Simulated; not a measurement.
WC: the effect of functional

The system is WC.

```
CELL_PARAMETERS angstrom
0.00000 2.22154 2.22154
2.22154 0.00000 2.22154
2.22154 2.22154 0.00000
ATOMIC_POSITIONS crystal
W 0.00000 0.00000 0.00000
C 0.50000 0.50000 0.50000
```

Measurements of this composition are mostly on another form, of space group No. 187.

The cell isn't the ideal one: volume scaled by 1.04.

Alike in all runs:

- Program: an electronic-structure code
- Task: single point
- Potentials or basis: all-electron LAPW, scalar-relativistic
- Basis error allowed: 0.001 eV/atom
- k mesh: 10 × 10 × 10
- Occupations: fermi-dirac, width 0.05 eV
- Spin: no spin polarisation

```csv
functional,cutoff,pressure (GPa)
LDA,327 eV (chosen from the basis error),-28.1
PBEsol,326 eV (chosen from the basis error),-22.6
r2SCAN,327 eV (chosen from the basis error),?
```

Task: What does the run with functional r2SCAN give?

Result: Pressure -18.2 GPa.

Wall time of the runs with 2 atoms in the input: PBEsol single point, 16 s; LDA single point, 22 s; r2SCAN single point, 24 s. They ran on one thread of AMD EPYC 7R43 (Zen 3). This isn't a like-for-like benchmark. The hosts were shared, and the program was a development build.
